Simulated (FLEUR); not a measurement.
Crystal: TiPd.

```
CELL_PARAMETERS angstrom
3.18000 0.00000 0.00000
0.00000 3.18000 0.00000
0.00000 0.00000 3.18000
ATOMIC_POSITIONS crystal
Pd 0.00000 0.00000 0.00000
Ti 0.50000 0.50000 0.50000
```

| Quantity | Value |
| --- | --- |
| Program | FLEUR MaX-R8.1 (later development tree) |
| Task | single point |
| Functional | PBE |
| Potentials or basis | all-electron |
| Basis | FLAPW |
| Kmax | 4.56 1/bohr |
| k mesh | 8 × 8 × 8 |
| Occupations | fermi-dirac, width 0.05 eV |
| Spin | no spin polarisation |
| Gmax | 14.1 1/bohr |
| Muffin-tin radii | Pd 2.53, Ti 2.15 bohr |
| lmax | Pd 10, Ti 9 |
| Local orbitals a species | Pd 5, Ti 5 |
| Max iterations | 60 |
| Mixing factor | 0.05 |
| Mixer | Anderson |
| Mixer history | 15 |
| Density convergence | 1e-05 me/bohr^3 |

On this cell: largest force zero by symmetry; band gap on the k mesh none (metal or under the smearing width).

The same run follows on a disturbed copy (atoms moved at random, drawn with an rms of 0.05 Å):

```
Pd Ti
1.0
     3.18000    0.00000    0.00000
     0.00000    3.18000    0.00000
     0.00000    0.00000    3.18000
Pd Ti
1 1
Direct
  0.98753 0.00347 0.00229
  0.51128 0.49984 0.50092
```

What does the disturbed cell give?

The energy (extrapolated to zero smearing) moves by +4.6 meV/atom; largest force 0.240 eV/Å; band gap on the k mesh none (metal or under the smearing width).

Forces in eV/Å, atoms in the order of the input:
```
Pd   0.236 -0.036 -0.014
Ti  -0.236  0.037  0.014
```

Cost: of two timed runs behind this (PBE single point; inputs of 2 atoms), the shorter took 58 s of wall time and the longer 19 min, on one thread of Arm Neoverse V2. Launch command: `inpgen -f crystal.txt -profile fastHighL; fleur_MPI`. The hosts were shared with other jobs.
